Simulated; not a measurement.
## ZrSe₂, one structure, two calculations

Cell: a Materials Project structure (computed, not necessarily an observed phase), ions relaxed with PBE at fixed cell.

```yaml
crystal:
  lattice:
    - [3.81115, 0.00000, 0.00000]
    - [-1.90558, 3.30055, 0.00000]
    - [0.00000, 0.00000, 6.39991]
  atoms:
    - { symbol: Zr, position: [0.00000, 0.00000, 0.00000] }
    - { symbol: Se, position: [0.66667, 0.33333, 0.75396] }
    - { symbol: Se, position: [0.33333, 0.66667, 0.24604] }
```

Sites (sets of like atoms) are named by element and the number of their first atom in this list.

First run. Computed with an electronic-structure code: DFT, PBE, plane waves and PAW, scalar-relativistic, 420 eV cutoff, Γ-centred 10×10×5 k-points, Fermi–Dirac smearing 0.01 eV.

```
site  atom  V_zz (10²¹ V/m²)     η
  Zr     1             -2.38  0.00
  Se     2             -0.40  0.00
```

Second run. The same atoms and settings, except that the functional is r2SCAN and the cutoff is 500 eV.

Task: Given the first result, estimate the second.

Result: 

```
site  atom   V_zz     η  change of V_zz
  Zr     1  -2.04  0.00           +0.34
  Se     2  -0.16  0.00           +0.24
```

The largest change of V_zz is on Zr, from -2.38 to -2.04. In per cent, |V_zz| changes by -15 on Zr (all sites that start above 0.5).

Without spin–orbit coupling (the program notes it for Zr) the gradients can shift by some per cent, and by up to a factor of two, as the program warns.
For the first run: With a gap of 0.4 eV on this mesh, small gradients can still move by 0.1 × 10²¹ V/m² or more as the k-mesh gets denser.
For the second run: With a gap of 0.8 eV on this mesh, small gradients can still move by 0.1 × 10²¹ V/m² or more as the k-mesh gets denser.

Run times: of two timed runs behind this (inputs of 3 atoms), the shorter took 20 s of wall time and the longer 24 s, on one thread of Arm Neoverse V2. Launch command: `dft run input.yaml --threads 1 --pin off --max-ram 3072MiB --backend cpu --events-out ev --progress --plain --runs-dir out`. The hosts were shared, so the times are rough. The program was a development build.
